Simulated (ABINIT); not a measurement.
# PbF2 (Fluorocronite) (Fm-3m) in ABINIT: notebook

One crystal, PbF2 (Fluorocronite), is run at these levels: PBE, LDA; tasks: single point, relaxation of cell and atoms.

Everything below comes from runs of ABINIT 10.8.3 (patched build). Logs are shortened: lines on timing, memory, paths and dates and some standing lists are left out, and cuts for length are marked. The log counts tension as positive stress, the text compression.

**1. Starting point**

It takes space group Fm-3m (No. 225, cubic). The conventional cell has a = 5.927 Å, b = 5.927 Å, c = 5.927 Å, α = 90.00°, β = 90.00°, γ = 90.00°. Pb (site symmetry m-3m) has 8 F at 2.57 Å as nearest neighbours. F (site symmetry -43m) has 4 Pb at 2.57 Å as nearest neighbours.

**2. Single point, PBE**

File run.abi:

```
# Pseudopotentials
pp_dirpath "./"
pseudos "Pb.upf, F.upf"

# Structure
acell 3*1.0
rprim
     0.0000000000     5.6005057265     5.6005057265
     5.6005057265     0.0000000000     5.6005057265
     5.6005057265     5.6005057265     0.0000000000
ntypat 2
znucl 82 9
natom 3
typat 1 2 2
xred
     0.0000000000     0.0000000000     0.0000000000
     0.7500000000     0.7500000000     0.7500000000
     0.2500000000     0.2500000000     0.2500000000

# Plane-wave basis
ecut 35.0

# k points
kptopt 1
ngkpt 6 6 6
nshiftk 1
shiftk 0.0 0.0 0.0

# Exchange and correlation
ixc 11

# Bands and occupations
nband 18
occopt 3
tsmear 0.00183747

# SCF cycle
nstep 100
tolvrs 1.0e-10

# Output
iomode 3
prtwf 0
prtden 0
prteig 0
prtebands 0
enunit 2
```

Potentials or basis: PseudoDojo NC SR PBE v0.4.1 standard.

On the command line:

```console
$ mpirun --bind-to none -np 4 abinit run.abi > log 2>&1
```

run.abo:

```text
.Version 10.8.3 of ABINIT
 Symmetries : space group Fm -3 m (#225); Bravais cF (face-center cubic)
================================================================================
 Values of the parameters that define the memory need of the present run
     intxc =       0    ionmov =       0      iscf =       7    lmnmax =       6
     lnmax =       6     mgfft =      45  mpssoang =       3    mqgrid =    3001
     natom =       3  nloc_mem =       1    nspden =       1   nspinor =       1
    nsppol =       1      nsym =      48    n1xccc =    2501    ntypat =       2
    occopt =       3   xclevel =       2
       mpw =        3497          nfft =       91125          nkpt =          16
================================================================================
================================================================================

--------------------------------------------------------------------------------
------------- Echo of variables that govern the present computation ------------
--------------------------------------------------------------------------------
 -outvars: echo values of preprocessed input variables --------
            acell      1.0000000000E+00  1.0000000000E+00  1.0000000000E+00 Bohr
              amu      2.07200000E+02  1.89984032E+01
             ecut      3.50000000E+01 Hartree
           enunit           2
              ixc          11
         kptrlatt        6    0    0      0    6    0      0    0    6
          kptrlen      4.75218669E+01
            natom           3
            nband          18
            ngfft          45      45      45
             nkpt          16
            nstep         100
             nsym          48
           ntypat           2
           occopt           3
           prtden           0
        prtebands           0
           prteig           0
            prtwf           0
            rprim      0.0000000000E+00  5.6005057265E+00  5.6005057265E+00
                       5.6005057265E+00  0.0000000000E+00  5.6005057265E+00
                       5.6005057265E+00  5.6005057265E+00  0.0000000000E+00
          spgroup         225
           tolvrs      1.00000000E-10
           tsmear      1.83747000E-03 Hartree
            typat      1  2  2
           xangst      0.0000000000E+00  0.0000000000E+00  0.0000000000E+00
                       4.4454899970E+00  4.4454899970E+00  4.4454899970E+00
                       1.4818299990E+00  1.4818299990E+00  1.4818299990E+00
            xcart      0.0000000000E+00  0.0000000000E+00  0.0000000000E+00
                       8.4007585897E+00  8.4007585897E+00  8.4007585897E+00
                       2.8002528632E+00  2.8002528632E+00  2.8002528632E+00
             xred      0.0000000000E+00  0.0000000000E+00  0.0000000000E+00
                       7.5000000000E-01  7.5000000000E-01  7.5000000000E-01
                       2.5000000000E-01  2.5000000000E-01  2.5000000000E-01
            znucl       82.00000    9.00000

================================================================================

[... 121 lines left out ...]

 cartesian forces (hartree/bohr) at end:
    1     -0.00000000000000    -0.00000000000000     0.00000000000000
    2     -0.00000000000000     0.00000000000000     0.00000000000000
    3      0.00000000000000     0.00000000000000    -0.00000000000000
 frms,max,avg= 1.9353479E-29 4.0065507E-29   0.000E+00  0.000E+00  0.000E+00 h/b

 cartesian forces (eV/Angstrom) at end:
    1     -0.00000000000000    -0.00000000000000     0.00000000000000
    2     -0.00000000000000     0.00000000000000     0.00000000000000
    3      0.00000000000000     0.00000000000000    -0.00000000000000
 frms,max,avg= 9.9519588E-28 2.0602512E-27   0.000E+00  0.000E+00  0.000E+00 e/A
 length scales=  1.000000000000  1.000000000000  1.000000000000 bohr
              =  0.529177210544  0.529177210544  0.529177210544 angstroms
 Fermi (or HOMO) energy (hartree) =   0.15467   Average Vxc (hartree)=  -0.35308
 Eigenvalues (hartree) for nkpt=  16  k points:
 kpt#   1, nband= 18, wtk=  0.00463, kpt=  0.0000  0.0000  0.0000 (reduced coord)
  -0.73379   -0.71096   -0.48897   -0.48897   -0.48897   -0.48693   -0.48693   -0.13087
  -0.05128   -0.05128   -0.05128   -0.03311   -0.03311   -0.03311    0.28879    0.28879
   0.28879    0.43130
      occupation numbers for kpt#   1
   2.00000    2.00000    2.00000    2.00000    2.00000    2.00000    2.00000    2.00000
   2.00000    2.00000    2.00000    2.00000    2.00000    2.00000    0.00000    0.00000
   0.00000    0.00000
 prteigrs : prtvol=0 or 1, do not print more k-points.

 Fermi (or HOMO) energy (eV) =   4.20874   Average Vxc (eV)=  -9.60781
 Eigenvalues (   eV  ) for nkpt=  16  k points:
 kpt#   1, nband= 18, wtk=  0.00463, kpt=  0.0000  0.0000  0.0000 (reduced coord)
 -19.96750  -19.34626  -13.30549  -13.30549  -13.30549  -13.24997  -13.24997   -3.56126
  -1.39546   -1.39546   -1.39546   -0.90096   -0.90096   -0.90096    7.85839    7.85839
   7.85839   11.73619
 prteigrs : prtvol=0 or 1, do not print more k-points.

--- !EnergyTerms
iteration_state     : {dtset: 1, }
comment             : Components of total free energy in Hartree
kinetic             :  6.69699329225647E+01
hartree             :  2.92760896860216E+01
xc                  : -3.10889805267824E+01
Ewald energy        : -7.89706438645623E+01
psp_core            :  4.32516022827736E+00
local_psp           : -9.06497878934947E+01
non_local_psp       : -1.96438481997389E+01
internal            : -1.19782077647715E+02
'-kT*entropy'       : -5.54124971385419E-15
total_energy        : -1.19782077647715E+02
total_energy_eV     : -3.25943638021805E+03
band_energy         : -8.55058174430353E+00
...

 Cartesian components of stress tensor (hartree/bohr^3)
  sigma(1 1)= -4.12028589E-05  sigma(3 2)=  0.00000000E+00
  sigma(2 2)= -4.12028589E-05  sigma(3 1)=  0.00000000E+00
  sigma(3 3)= -4.12028589E-05  sigma(2 1)=  0.00000000E+00

-Cartesian components of stress tensor (GPa)         [Pressure=  1.2122E+00 GPa]
- sigma(1 1)= -1.21222996E+00  sigma(3 2)=  0.00000000E+00
- sigma(2 2)= -1.21222996E+00  sigma(3 1)=  0.00000000E+00
- sigma(3 3)= -1.21222996E+00  sigma(2 1)=  0.00000000E+00

== END DATASET(S) ==============================================================
================================================================================

 -outvars: echo values of variables after computation  --------
            acell      1.0000000000E+00  1.0000000000E+00  1.0000000000E+00 Bohr
           etotal     -1.1978207765E+02
            fcart     -4.0065507097E-30 -1.2019652129E-29  2.0032753548E-29
                      -1.6026202839E-29  0.0000000000E+00  2.0032753548E-29
                       2.0032753548E-29  1.2019652129E-29 -4.0065507097E-29
            rprim      0.0000000000E+00  5.6005057265E+00  5.6005057265E+00
                       5.6005057265E+00  0.0000000000E+00  5.6005057265E+00
                       5.6005057265E+00  5.6005057265E+00  0.0000000000E+00
           strten     -4.1202858899E-05 -4.1202858899E-05 -4.1202858899E-05
                       0.0000000000E+00  0.0000000000E+00  0.0000000000E+00
           xangst      0.0000000000E+00  0.0000000000E+00  0.0000000000E+00
                       4.4454899970E+00  4.4454899970E+00  4.4454899970E+00
                       1.4818299990E+00  1.4818299990E+00  1.4818299990E+00
             xred      0.0000000000E+00  0.0000000000E+00  0.0000000000E+00
                       7.5000000000E-01  7.5000000000E-01  7.5000000000E-01
                       2.5000000000E-01  2.5000000000E-01  2.5000000000E-01
 Calculation completed.
```

Wall time 6.3 s (4 MPI ranks of AMD EPYC 9R45 (Zen 5), shared host); peak memory 0.32 GiB.

Results:

```
Free energy                                           : -3259.4364 eV
Band gap on the k mesh                                : 4.45 eV, indirect (least direct gap 4.58 eV)
Valence electrons inside the program's atomic spheres : Pb 10.05; F 7.00
```

Levels at points of the mesh, in eV from the valence-band top:
```csv
k point,band 11,band 12,band 13,band 14,band 15,band 16,band 17,band 18
"(0.00, 0.00, 0.00)",-2.45,-1.95,-1.95,-1.95,6.81,6.81,6.81,10.69
"(0.50, 0.00, 0.00)",-2.65,-2.12,-2.12,-0.01,5.06,7.69,7.69,13.33
"(0.50, 0.50, 0.00)",-1.53,-1.53,-1.53,-0.12,4.45,7.92,7.92,9.01
```

Caveat: the cutoff is too short for stress, so the log's stress isn't used; spin-orbit coupling is left out, which as a rule narrows the gap of such compounds by several tenths of an eV. A k mesh can miss the band edges.

**3. Relaxation of cell and atoms, LDA**

File run.abi:

```
# Pseudopotentials
pp_dirpath "./"
pseudos "Pb.upf, F.upf"

# Structure
acell 7.9203111546 7.9203111546 7.9203111546
rprim
     0.0000000000     0.7071067812     0.7071067812
     0.7071067812     0.0000000000     0.7071067812
     0.7071067812     0.7071067812     0.0000000000
ntypat 2
znucl 82 9
natom 3
typat 1 2 2
chkprim 0
chksymtnons 0
tolsym 1.0e-6
xred
            0.0            0.0            0.0
            3/4            3/4            3/4
            1/4            1/4            1/4

# Plane-wave basis
ecut 42.0
ecutsm 0.5

# k points
kptopt 1
ngkpt 6 6 6
nshiftk 1
shiftk 0.0 0.0 0.0

# Exchange and correlation
ixc 7

# Bands and occupations
nband 18
occopt 3
tsmear 0.05 eV

# SCF cycle
nstep 80
tolvrs 1.0e-12

# Output
iomode 3
prteig 0
prtebands 0
prtwf 0
prtden 0

# Relaxation
ionmov 2
optcell 2
ntime 50
tolmxf 2.0e-5
dilatmx 1.08
```

Potentials or basis: PseudoDojo NC SR LDA v0.4.1 standard.

On the command line:

```console
$ mpirun --bind-to none -np 4 abinit run.abi > log 2>&1
```

Wall time 59 s (4 MPI ranks of AMD EPYC 7R13 (Zen 3), shared host); peak memory 0.36 GiB.

It converged, with:

| Quantity | Value |
| --- | --- |
| Free energy | -3251.7753 eV |
| Relaxed volume | 16.36 Å³/atom |
| Relaxed cell | a = 4.110 Å, b = 4.110 Å, c = 4.110 Å, α = 60.00°, β = 60.00°, γ = 60.00° |
| Space group after relaxing (to 0.05 Å) | Fm-3m (No. 225) |
| Energy gained by relaxing | 14.8 meV/atom |
| Ionic steps | 5 |
| Pressure after relaxing | 0.0 GPa |
| Band gap on the k mesh | 4.28 eV, indirect (least direct gap 4.42 eV) |

The path:
| step | energy change (eV) | largest force (eV/Å) | pressure (GPa) | volume (Å³) |
| --- | --- | --- | --- | --- |
| 1 | 0.0000 | 0.0000 | -4.51 | 52.06 |
| 2 | -0.0181 | 0.0000 | -3.57 | 51.35 |
| 3 | -0.0442 | 0.0000 | 0.40 | 48.85 |
| 4 | -0.0445 | 0.0000 | -0.03 | 49.09 |
| 5 | -0.0445 | 0.0000 | 0.00 | 49.08 |

Final structure:
```
Pb F
1.0
     0.00000    2.90588    2.90588
     2.90588    0.00000    2.90588
     2.90588    2.90588    0.00000
Pb F
1 2
Direct
  0.00000 0.00000 0.00000
  0.75000 0.75000 0.75000
  0.25000 0.25000 0.25000
```

Caveat: spin-orbit coupling is left out, which as a rule narrows the gap of such compounds by several tenths of an eV. LDA usually gives volumes a few per cent too small.

**4. Single point, LDA (cell relaxed)**

File run.abi:

```
pp_dirpath "./"
pseudos "Pb.upf, F.upf"

acell 3*1.0
rprim
     0.0000000000     5.4913163306     5.4913163306
     5.4913163306     0.0000000000     5.4913163306
     5.4913163306     5.4913163306     0.0000000000
ntypat 2
znucl 82 9
natom 3
typat 1 2 2
xcart
     0.0000000000     0.0000000000     0.0000000000
     8.2369744959     8.2369744959     8.2369744959
     2.7456581653     2.7456581653     2.7456581653
chkprim 0
chksymtnons 0
tolsym 1.0e-6

ecut 42.0

kptopt 1
ngkpt 6 6 6
nshiftk 1
shiftk 0.0 0.0 0.0

ixc 7

nband 18
occopt 3
tsmear 0.00183747

nstep 100
tolvrs 1.0e-10

iomode 3
prtwf 0
prtden 0
prteig 0
prtebands 0
enunit 2
prtvol 2
```

On the command line:

```console
$ mpirun --bind-to none -np 4 abinit run.abi > log 2>&1
```

Wall time 10 s (4 MPI ranks of AMD EPYC 7R13 (Zen 3), shared host); peak memory 0.32 GiB.

Results (log left out):

```
Free energy                                           : -3251.7753 eV
Pressure                                              : 0.0 GPa
Band gap on the k mesh                                : 4.28 eV, indirect (least direct gap 4.42 eV)
Valence electrons inside the program's atomic spheres : Pb 10.02; F 6.98
```

Levels at points of the mesh, in eV from the valence-band top:
```
           k point  band 10  band 11  band 12  band 13  band 14  band 15  band 16  band 17  band 18
(0.00, 0.00, 0.00)    -2.82    -2.82    -2.31    -2.31    -2.31     6.68     6.68     6.68    10.45
(0.50, 0.00, 0.00)    -3.10    -3.10    -2.48    -2.48    -0.03     4.87     7.73     7.73    13.06
(0.50, 0.50, 0.00)    -4.07    -1.84    -1.83    -1.83    -0.14     4.28     8.00     8.00     8.49
```

Caveat: spin-orbit coupling is left out, which as a rule narrows the gap of such compounds by several tenths of an eV.

**5. Single point, LDA**

File run.abi:

```
# Pseudopotentials
pp_dirpath "./"
pseudos "Pb.upf, F.upf"

# Structure
acell 3*1.0 Angstrom
rprim
     0.0000000000     2.9636600000     2.9636600000
     2.9636600000     0.0000000000     2.9636600000
     2.9636600000     2.9636600000     0.0000000000
ntypat 2
znucl 82 9
natom 3
typat 1 2 2
xred
     0.0000000000     0.0000000000     0.0000000000
     0.7500000000     0.7500000000     0.7500000000
     0.2500000000     0.2500000000     0.2500000000

# Plane-wave basis
ecut 952.398519 eV

# k points
kptopt 1
ngkpt 6 6 6
nshiftk 1
shiftk 0.0 0.0 0.0

# Exchange and correlation
ixc 7

# Bands and occupations
nband 18
occopt 3
tsmear 0.00183747

# SCF cycle
nstep 100
tolvrs 1.0e-10

# Output
iomode 3
prtwf 0
prteig 0
prtebands 0
enunit 1
prtden 1
prtvha 1
prtvclmb 1
prtpot 1
prtelf 1
```

On the command line:

```console
$ abinit run.abi > log 2>&1
```

Wall time 37 s (1 thread of Arm Neoverse V1, shared host); peak memory 0.08 GiB.

Results (log left out):

```yaml
Free_energy: -3251.6919 eV
Band_gap_on_the_k_mesh: 4.29 eV, indirect (least direct gap 4.43 eV)
Valence_electrons_inside_the_program's_atomic_spheres: Pb 10.04; F 6.97
```

Levels at points of the mesh, in eV from the valence-band top:
```tsv
k point	band 10	band 11	band 12	band 13	band 14	band 15	band 16	band 17	band 18
(0.00, 0.00, 0.00)	-2.44	-2.44	-1.94	-1.94	-1.94	6.63	6.63	6.63	10.31
(0.50, 0.00, 0.00)	-2.66	-2.66	-2.11	-2.11	0.00	4.89	7.55	7.55	12.96
(0.50, 0.50, 0.00)	-3.56	-1.51	-1.51	-1.50	-0.14	4.29	7.78	7.78	8.63
```

Caveat: the cutoff is too short for stress, so the log's stress isn't used; spin-orbit coupling is left out, which as a rule narrows the gap of such compounds by several tenths of an eV. A k mesh can miss the band edges.

**6. Summary**

```tsv
task	level	potentials or basis	cell	cutoff (eV)	cell freedom (optcell)	optimiser (ionmov)	cutoff smearing ecutsm (Ha)	force stop (Ha/bohr)	gap on the mesh (eV)	pressure (GPa)
single point	PBE	PseudoDojo NC SR PBE v0.4.1 standard	as given	952	-	-	-	-	4.45	-
relaxation of cell and atoms	LDA	PseudoDojo NC SR LDA v0.4.1 standard	relaxed	1143	2	2	0.5	2e-05	4.28	0.0
single point	LDA	PseudoDojo NC SR LDA v0.4.1 standard	cell relaxed	1143	-	-	-	-	4.28	0.0
single point	LDA	PseudoDojo NC SR LDA v0.4.1 standard	as given	952	-	-	-	-	4.29	-
```

Alike in all rows: no spin polarisation; k mesh 6 × 6 × 6; smearing fermi-dirac 0.05 eV.

Caveats: spin-orbit coupling is left out, which as a rule narrows the gap of such compounds by several tenths of an eV.

Total energies depend on the potentials used, so only differences within one code and one set of settings carry meaning.
